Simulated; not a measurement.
# Ca2Bi (I4/mmm): reference runs

Reference runs on Ca2Bi: the cell as given and a disturbed copy.

Program: an electronic-structure code. These are calculated values, not measurements. Logs are shortened: lines on timing, memory, paths and dates and some standing lists are left out, and cuts for length are marked.

## (1) The structure

The structure is tetragonal, space group I4/mmm (No. 139). Conventional cell: a = 4.720 Å, b = 4.720 Å, c = 16.540 Å, α = 90.00°, β = 90.00°, γ = 90.00°. Bi (site symmetry 4mm) has 9 Ca at 3.21 to 3.37 Å as nearest neighbours. Ca (site symmetry 4mm) is surrounded by 5 Bi at 3.21 to 3.37 Å and 4 Ca at 3.62 Å. Ca (site symmetry mmm) has 4 Bi at 3.31 Å and 8 Ca at 3.34 to 3.62 Å as nearest neighbours.

## (2) Single point, PBE

Input file input.yaml:

```yaml
crystal:
  lattice:
    - [-2.36, 2.36, 8.27]
    - [2.36, -2.36, 8.27]
    - [2.36, 2.36, -8.27]
  atoms:
    - { symbol: Bi, position: [0.86, 0.86, 0.0] }
    - { symbol: Bi, position: [0.14, 0.14, 0.0] }
    - { symbol: Ca, position: [0.666, 0.666, 0.0] }
    - { symbol: Ca, position: [0.334, 0.334, 0.0] }
    - { symbol: Ca, position: [0.0, 0.5, 0.5] }
    - { symbol: Ca, position: [0.5, 0.0, 0.5] }
hamiltonian:
  xc: pbe
  pseudopotentials: { kind: paw }
kpoints:
  mp_grid: { grid: [8, 8, 8] }
scf:
  occupations: { method: fermi_dirac, width: 0.05 }
output:
  forces: true
  stress: true
  eigenvalues: true
  write_density: true
  write_potential: true
  elf: true
  volumetric_format: npy
```

Potentials or basis: built-in PAW.

Started as:

```
dft run input.yaml --threads 2 --pin off --max-ram 5120MiB --backend cpu --events-out ev --progress --plain --runs-dir out
```

Log:

```text
Warning: RAYON_NUM_THREADS=2 ignored (pool sized by the plan → 2); use --threads N
basis.fft_grid_basis auto: the FFT boxes are laid along the combinations [[1, -1, 0], [0, 1, 0], [1, 0, 1]] of the cell's own vectors, 6.675, 8.918 and 4.720 Å long. The dense box has 45×60×32 points. Along the cell's own vectors, as sized, it would have 60×60×60, 2.50 times as many. Of the 16 symmetry operations that the crystal satisfies within crystal.symmetry.tolerance (time reversal apart; of a slab, those that keep its plane) the dense box along the cell's own vectors carries 16, and the one as laid loses 14 of those. basis.fft_grid_basis: typed keeps the cell's own vectors: state it where this run's energies or levels are differenced outside the engine with another run's, or held beside a run that keeps those vectors. Those combinations have planes normal to reciprocal vector 3, as the cell's own vectors have. Each planar average written beside output.write_density, output.write_potential has a row for each plane of the box: 32. The volumetric files lie along those combinations, not along the cell's own vectors: a cube or XSF file states them, and fields.json those of NumPy files.
Engine: dft, aarch64-unknown-linux-gnu
Pseudopotentials: kind: paw
Pseudopotential: Bi, paw, valence charge 15, recommended cutoff 420 eV (normal), Bi.paw
Pseudopotential: Ca, paw, valence charge 10, recommended cutoff 420 eV (normal), Ca.paw
Functional definition: PBE
  parameter kappa = 0.804
  parameter beta = 0.06672455060314922
  exchange = pbe_x(kappa = kappa, mu = beta*pi^2/3)
  correlation = pbe_c(beta = beta)
Crystal: 6 atoms, lattice volume = 184.242 Å³
Basis set: ecut = 420 eV, 3587 PW (Γ), FFT grids on a1−a2, a2, a1+a3, exchange–correlation on 90×120×64 points (8 copies of the dense FFT grid, shifted against one another)
Bands: 42, of which v1, the nominal top of the filled ones, is band 35 counted from 1 (34 counted from 0)
Symmetry: 16 space group operations
Space group: I4/mmm (ITA 139), of the structure as read, at distance tolerance 5.7e-5 Å
k-points: 59 of 512
Non-local potential: Bi, projectors of the file, l = 0: 2, l = 1: 2, l = 2: 2, l = 3: 2
Non-local potential: Ca, projectors of the file, l = 0: 3, l = 1: 2, l = 2: 2
PAW form: soft (Blöchl's): semilocal exchange-correlation on the pseudo side does not see the compensation charge
PAW one-centre angular grid: Bi, 590 points (default); XC on 64 Gauss nodes
PAW one-centre angular grid: Ca, 110 points (default); XC on 64 Gauss nodes
Initial density: superposition of atomic densities (neutral atoms: chi_scale 0, normalization atom), corrected by the library's trained network
Initial wavefunctions: pseudopotential atomic-orbital guess
Functional: x = pbe(κ = 0.804, μ = 0.2195149727645171), c = pbe(β = 0.06672455060314922)
SCF iter   1: F=—  HF=-32064.965226 eV  |F-HF|=—  |Δ(HF+E_count)|=         —  Δρ=1.46e-3  dr2=7.53e-3  ethr=1.77e-3  ⟨swp⟩=11.6  Hψ=12782  notcnv=0
preconditioner: auto → Resta (q_TF=auto, 2.322 Å⁻¹)  ε∞=5.4  [insulator: Δε(μ)=0.129 eV  Ē_g=5.513 eV  σ=0.050 eV  W_gap=0.51  n_scr=42 (ndim 8)  ℏωp=11.6 eV  f_vac=0.000  D(μ)=0.91/eV (n_scr^D=2)  ε∞_Penn≈5.4]
SCF iter   2: F=—  HF=-32064.969268 eV  |F-HF|=—  |Δ(HF+E_count)|=   4.04e-3  Δρ=9.57e-4  dr2=3.05e-3  ethr=1.08e-5  ⟨swp⟩=3.1  Hψ=5455  notcnv=0  defer=1
SCF iter   3: F=—  HF=-32064.969256 eV  |F-HF|=—  |Δ(HF+E_count)|=   1.16e-5  Δρ=3.96e-4  dr2=7.64e-4  ethr=4.35e-6  ⟨swp⟩=2.0  Hψ=2993  notcnv=0  defer=1
SCF iter   4: F=—  HF=-32064.969240 eV  |F-HF|=—  |Δ(HF+E_count)|=   1.63e-5  Δρ=1.47e-4  dr2=8.12e-5  ethr=1.09e-6  ⟨swp⟩=2.0  Hψ=2878  notcnv=0  defer=1
SCF iter   5: F=—  HF=-32064.969341 eV  |F-HF|=—  |Δ(HF+E_count)|=   1.02e-4  Δρ=5.92e-5  dr2=3.32e-5  ethr=1.16e-7  ⟨swp⟩=2.0  Hψ=4281  notcnv=0  defer=1
SCF iter   6: F=—  HF=-32064.969337 eV  |F-HF|=—  |Δ(HF+E_count)|=   4.49e-6  Δρ=1.23e-5  dr2=5.63e-7  ethr=4.74e-8  ⟨swp⟩=2.0  Hψ=2878  notcnv=0  defer=1
SCF iter   7: F=—  HF=-32064.969337 eV  |F-HF|=—  |Δ(HF+E_count)|=   1.28e-7  Δρ=4.56e-6  dr2=1.03e-7  ethr=1.43e-10  ⟨swp⟩=14.0  Hψ=19648  notcnv=0
SCF iter   8: F=-32064.969337 eV  HF=-32064.969337 eV  |F-HF|=5.53e-9  |Δ(HF+E_count)|=   1.24e-8  Δρ=1.36e-6  dr2=1.15e-8  ethr=1.43e-10  ⟨swp⟩=8.9  Hψ=14321  notcnv=0
SCF 1 converged in 8 iterations: F = -32064.969337 eV  dr2 = 1.15e-8
SCF converged after 8 iterations
Free energy (F): -32064.969337 eV
Harris-Foulkes:  -32064.969337 eV  (|F-HF|=5.53e-9)
Internal energy: -32064.961124 eV  (E = F + TS)
E sigma→0 (E₀):  -32064.965231 eV
Entropy (-TS):   -0.008213 eV (-1.369 meV/atom)
Fermi energy:    8.771886 eV
--- Per-component energies (eV) ---
  E_band       = -766.455166
  E_kinetic    = 1725.286233
  E_local      = -6125.428725  (includes V_loc(G=0)·N_el)
  E_nonlocal   = 1369.540383
  E_hartree    = 2035.755817
  E_xc         = -852.528645
  E_vxc        = -975.380432  (∫ρ·V_xc dr)
  E_paw        = -24761.729914  (= ΣΔE_a)
  E_vpaw       = -831.984154  (= ΣTr[D̂ρ^β])
  E_aug_tail   = -0.000906  (compensation charges beyond the density's cutoff)
  E_ewald      = -5455.855365
  E_smearing   = -0.008213  (= −TS)
  E_closure    = 0.000000  (closes the sum)
  Σ components = -32064.969337   (vs F -32064.969337, Δ=0.00e0)
--- Forces (eV/Å), atoms counted from 1 ---
  atom   1  Bi     0.00000000    -0.00000000     0.09053242
  atom   2  Bi     0.00000000    -0.00000000    -0.09053242
  atom   3  Ca    -0.00000000     0.00000000     0.47682514
  atom   4  Ca    -0.00000000    -0.00000000    -0.47682514
  atom   5  Ca     0.00000000     0.00000000     0.00000000
  atom   6  Ca     0.00000000     0.00000000     0.00000000
  max |Σ_I F_I| component: 1.67e-16 eV/Å
--- Stress (GPa, compression-positive) ---
        3.255510      -0.000000       0.000000
       -0.000000       3.255510       0.000000
        0.000000       0.000000       3.466152
  P = ⅓ Tr σ = 3.3257 GPa (33.257 kbar)
--- Band table (eV; the first three rows and the last of 59) ---
  k-point 0: bands = ["-32.8179", "-32.8151", "-32.5061", "-32.4377", "-13.8623", "-13.8573", "-13.8482", "-13.8482", "-13.8430", "-13.8430", "-13.7093", "-13.7093", "-13.5475", "-13.5329", "-13.3882", "-13.3882", "-13.2801", "-13.2791", "-13.2705", "-13.2699", "-13.2699", "-13.2688", "-13.2580", "-13.2180", "-13.2143", "-13.2143", "-2.0572", "-1.5922", "4.9936", "7.2660", "7.4121", "7.4121", "7.6793", "8.0087", "8.0087", "9.5470", "9.7204", "9.7800", "9.9373", "10.3206", "10.3206", "10.4906"]
  k-point 1: bands = ["-32.8175", "-32.8152", "-32.5011", "-32.4426", "-13.8686", "-13.8685", "-13.8551", "-13.8523", "-13.8485", "-13.8409", "-13.7117", "-13.6665", "-13.5485", "-13.5384", "-13.4351", "-13.3809", "-13.2748", "-13.2710", "-13.2685", "-13.2671", "-13.2646", "-13.2587", "-13.2575", "-13.2205", "-13.2163", "-13.2158", "-1.9595", "-1.5551", "5.1818", "6.6577", "6.8808", "7.1099", "7.4372", "7.6318", "8.1943", "9.7754", "9.8845", "10.0407", "10.1946", "10.4056", "10.6099", "10.8953"]
  k-point 2: bands = ["-32.8167", "-32.8153", "-32.4889", "-32.4546", "-13.8869", "-13.8783", "-13.8628", "-13.8610", "-13.8483", "-13.8400", "-13.7248", "-13.5579", "-13.5545", "-13.5527", "-13.5444", "-13.3607", "-13.2735", "-13.2702", "-13.2650", "-13.2644", "-13.2521", "-13.2465", "-13.2428", "-13.2313", "-13.2190", "-13.2132", "-1.7359", "-1.4929", "5.6740", "5.9332", "6.3538", "6.6265", "6.6593", "7.4475", "8.3936", "9.7445", "9.9517", "10.0226", "10.2082", "10.9181", "11.3553", "11.4536"]
  k-point 58: bands = ["-32.8174", "-32.8157", "-32.5061", "-32.4377", "-13.8830", "-13.8548", "-13.8548", "-13.8327", "-13.8327", "-13.8288", "-13.7143", "-13.7143", "-13.5586", "-13.5328", "-13.3866", "-13.3866", "-13.2800", "-13.2792", "-13.2753", "-13.2710", "-13.2710", "-13.2696", "-13.2502", "-13.2174", "-13.2135", "-13.2135", "-1.8393", "-1.8331", "5.4340", "6.4648", "7.5532", "7.5532", "7.7467", "7.7826", "7.7826", "9.1355", "9.9601", "10.0673", "10.1801", "10.4289", "10.7521", "10.7521"]
```

Wall time 20 s (2 threads of Arm Neoverse V1, shared host); peak memory 0.65 GiB.

What came out:

```yaml
Free_energy: -32064.9693 eV
Pressure: 3.3 GPa
Largest_force: 0.477 eV/Å
Band_gap_on_the_k_mesh: none (metal or under the smearing width)
```

Forces in eV/Å, atoms in the order of the input:
```
Bi   0.000  0.000  0.091
Bi   0.000  0.000 -0.091
Ca   0.000  0.000  0.477
Ca   0.000  0.000 -0.477
Ca   0.000  0.000  0.000
Ca   0.000  0.000  0.000
```

Stress tensor (GPa, compression positive):
```
3.26 0.00 0.00
0.00 3.26 0.00
0.00 0.00 3.47
```

Caveat: spin-orbit coupling is left out, which moves the levels of the heavy elements.

## (3) Single point, PBE (atoms moved at random, drawn with an rms of 0.05 Å)

Input file input.yaml:

```yaml
crystal:
  lattice:
    - [-2.36, 2.36, 8.27]
    - [2.36, -2.36, 8.27]
    - [2.36, 2.36, -8.27]
  atoms:
    - { symbol: Bi, position: [0.874135, 0.86261, 0.012773] }
    - { symbol: Bi, position: [0.144158, 0.137746, 0.001861] }
    - { symbol: Ca, position: [0.679307, 0.672722, 0.017375] }
    - { symbol: Ca, position: [0.32691, 0.337403, 0.001313] }
    - { symbol: Ca, position: [0.010826, 0.491889, 0.502659] }
    - { symbol: Ca, position: [0.497212, 0.001168, 0.498175] }
hamiltonian:
  xc: pbe
  pseudopotentials: { kind: paw }
kpoints:
  mp_grid: { grid: [8, 8, 8] }
scf:
  occupations: { method: fermi_dirac, width: 0.05 }
output:
  forces: true
  stress: true
  eigenvalues: true
  write_density: true
  write_potential: true
  elf: true
  volumetric_format: npy
```

Potentials or basis: built-in PAW.

Started as:

```
dft run input.yaml --threads 2 --pin off --max-ram 5120MiB --backend cpu --events-out ev --progress --plain --runs-dir out
```

Log:

```text
Warning: RAYON_NUM_THREADS=2 ignored (pool sized by the plan → 2); use --threads N
basis.fft_grid_basis auto: the FFT boxes are laid along the combinations [[1, -1, 0], [0, 1, 0], [1, 0, 1]] of the cell's own vectors, 6.675, 8.918 and 4.720 Å long. The dense box has 45×60×32 points. Along the cell's own vectors, as sized, it would have 60×60×60, 2.50 times as many. basis.fft_grid_basis: typed keeps the cell's own vectors: state it where this run's energies or levels are differenced outside the engine with another run's, or held beside a run that keeps those vectors. Those combinations have planes normal to reciprocal vector 3, as the cell's own vectors have. Each planar average written beside output.write_density, output.write_potential has a row for each plane of the box: 32. The volumetric files lie along those combinations, not along the cell's own vectors: a cube or XSF file states them, and fields.json those of NumPy files.
Engine: dft, aarch64-unknown-linux-gnu
Pseudopotentials: kind: paw
Pseudopotential: Bi, paw, valence charge 15, recommended cutoff 420 eV (normal), Bi.paw
Pseudopotential: Ca, paw, valence charge 10, recommended cutoff 420 eV (normal), Ca.paw
Functional definition: PBE
  parameter kappa = 0.804
  parameter beta = 0.06672455060314922
  exchange = pbe_x(kappa = kappa, mu = beta*pi^2/3)
  correlation = pbe_c(beta = beta)
Crystal: 6 atoms, lattice volume = 184.242 Å³
Basis set: ecut = 420 eV, 3587 PW (Γ), FFT grids on a1−a2, a2, a1+a3, exchange–correlation on 90×120×64 points (8 copies of the dense FFT grid, shifted against one another)
Bands: 42, of which v1, the nominal top of the filled ones, is band 35 counted from 1 (34 counted from 0)
Symmetry: 1 space group operations
Space group: P1 (ITA 1), of the structure as read, at distance tolerance 5.7e-5 Å
k-points: 260 of 512 (time reversal used)
Non-local potential: Bi, projectors of the file, l = 0: 2, l = 1: 2, l = 2: 2, l = 3: 2
Non-local potential: Ca, projectors of the file, l = 0: 3, l = 1: 2, l = 2: 2
PAW form: soft (Blöchl's): semilocal exchange-correlation on the pseudo side does not see the compensation charge
PAW one-centre angular grid: Bi, 590 points (default); XC on 64 Gauss nodes
PAW one-centre angular grid: Ca, 110 points (default); XC on 64 Gauss nodes
Initial density: superposition of atomic densities (neutral atoms: chi_scale 0, normalization atom), corrected by the library's trained network
Initial wavefunctions: pseudopotential atomic-orbital guess
[... 17 lines left out ...]
Fermi energy:    8.787421 eV
--- Per-component energies (eV) ---
  E_band       = -766.490536
  E_kinetic    = 1725.418176
  E_local      = -6131.280288  (includes V_loc(G=0)·N_el)
  E_nonlocal   = 1369.486826
  E_hartree    = 2038.636479
  E_xc         = -852.570673
  E_vxc        = -975.441395  (∫ρ·V_xc dr)
  E_paw        = -24761.717171  (= ΣΔE_a)
  E_vpaw       = -831.950924  (= ΣTr[D̂ρ^β])
  E_aug_tail   = -0.000906  (compensation charges beyond the density's cutoff)
  E_ewald      = -5452.935811
  E_smearing   = -0.008968  (= −TS)
  E_closure    = -0.000000  (closes the sum)
  Σ components = -32064.972336   (vs F -32064.972336, Δ=0.00e0)
--- Forces (eV/Å), atoms counted from 1 ---
  atom   1  Bi    -0.00710364    -0.21264236    -0.07129004
  atom   2  Bi     0.04014420     0.04797400    -0.12424500
  atom   3  Ca    -0.06805061    -0.07702070     0.43684766
  atom   4  Ca    -0.05037030     0.19483692    -0.28723991
  atom   5  Ca     0.17844380    -0.23323111     0.02258700
  atom   6  Ca    -0.09306448     0.28008692     0.02324339
  max |Σ_I F_I| component: 9.69e-5 eV/Å
--- Stress (GPa, compression-positive) ---
        3.282714      -0.021057       0.045411
       -0.021057       3.269373      -0.015530
        0.045411      -0.015530       3.612262
  P = ⅓ Tr σ = 3.3881 GPa (33.881 kbar)
--- Band table (eV; the first three rows and the last of 260) ---
  k-point 0: bands = ["-32.8225", "-32.8177", "-32.4948", "-32.4250", "-13.8688", "-13.8571", "-13.8541", "-13.8539", "-13.8440", "-13.8434", "-13.7090", "-13.7030", "-13.5403", "-13.5265", "-13.3800", "-13.3770", "-13.2846", "-13.2798", "-13.2754", "-13.2744", "-13.2737", "-13.2729", "-13.2599", "-13.2176", "-13.2129", "-13.2102", "-2.0675", "-1.5994", "4.9794", "7.2891", "7.3976", "7.4015", "7.6635", "7.9790", "7.9803", "9.5381", "9.7600", "9.8054", "9.9606", "10.3430", "10.3569", "10.4862"]
  k-point 1: bands = ["-32.8222", "-32.8177", "-32.4897", "-32.4300", "-13.8733", "-13.8705", "-13.8591", "-13.8573", "-13.8495", "-13.8420", "-13.7111", "-13.6597", "-13.5419", "-13.5322", "-13.4258", "-13.3695", "-13.2789", "-13.2739", "-13.2726", "-13.2713", "-13.2691", "-13.2619", "-13.2602", "-13.2203", "-13.2170", "-13.2108", "-1.9703", "-1.5633", "5.1674", "6.6571", "6.8800", "7.1042", "7.4198", "7.6126", "8.2140", "9.7669", "9.9054", "10.0633", "10.2082", "10.4357", "10.6258", "10.8805"]
  k-point 2: bands = ["-32.8217", "-32.8176", "-32.4775", "-32.4419", "-13.8891", "-13.8798", "-13.8661", "-13.8655", "-13.8502", "-13.8420", "-13.7232", "-13.5537", "-13.5492", "-13.5464", "-13.5333", "-13.3483", "-13.2776", "-13.2731", "-13.2697", "-13.2687", "-13.2560", "-13.2498", "-13.2456", "-13.2326", "-13.2187", "-13.2097", "-1.7473", "-1.5024", "5.6568", "5.9371", "6.3556", "6.6251", "6.6443", "7.4338", "8.4249", "9.7532", "9.9434", "10.0256", "10.2260", "10.9458", "11.3454", "11.4409"]
  k-point 259: bands = ["-32.8223", "-32.8180", "-32.4948", "-32.4250", "-13.8862", "-13.8589", "-13.8586", "-13.8365", "-13.8361", "-13.8310", "-13.7136", "-13.7072", "-13.5510", "-13.5263", "-13.3783", "-13.3752", "-13.2846", "-13.2799", "-13.2796", "-13.2762", "-13.2758", "-13.2739", "-13.2519", "-13.2171", "-13.2117", "-13.2090", "-1.8551", "-1.8351", "5.4308", "6.4484", "7.5271", "7.5305", "7.7391", "7.7752", "7.7785", "9.1451", "9.9834", "10.0947", "10.1762", "10.4609", "10.7543", "10.7671"]
```

v_z.tsv:

```text
# z_ang	v_es[eV]	v_tot[eV]
# format = dft-planar-average/11
# xc	pbe
# density_cutoff_ev	1680
# datasets	Bi=:simpson_from_first_knot:soft	Ca=:simpson_from_first_knot:soft
# lattice	-2.360000000	2.360000000	8.270000000
# lattice	2.360000000	-2.360000000	8.270000000
# lattice	2.360000000	2.360000000	-8.270000000
# sites	6
# site	83	0.002945280	0.057343280	14.257248440
# site	83	-0.010740360	0.019524280	2.315955610
# site	20	0.025464400	0.056545600	11.037588580
# site	20	0.027862160	-0.021664800	5.483010000
# site	20	2.321583920	0.050966560	0.000463120
# site	20	0.005029160	2.346356840	0.001695350
0.000000	-2.457282e0	-1.331134e1
0.278690	-2.367445e0	-1.319881e1
0.557380	-1.863888e0	-1.255724e1
0.836070	-9.743437e-1	-1.141812e1
1.114760	2.339006e-1	-9.885859e0
1.393450	1.642471e0	-8.107833e0
[... 24 lines left out ...]
8.360697	-1.399757e0	-1.197335e1
8.639387	-2.129656e0	-1.289996e1
```

Wall time 2.1 min (2 threads of Arm Neoverse V1, shared host); peak memory 1.4 GiB.

What came out:

```
Free energy            : -32064.9723 eV
Pressure               : 3.4 GPa
Largest force          : 0.449 eV/Å
Band gap on the k mesh : none (metal or under the smearing width)
```

Forces on the atoms (eV/Å):
```
Bi  -0.007 -0.213 -0.071
Bi   0.040  0.048 -0.124
Ca  -0.068 -0.077  0.437
Ca  -0.050  0.195 -0.287
Ca   0.178 -0.233  0.023
Ca  -0.093  0.280  0.023
```

Caveat: spin-orbit coupling is left out, which moves the levels of the heavy elements.
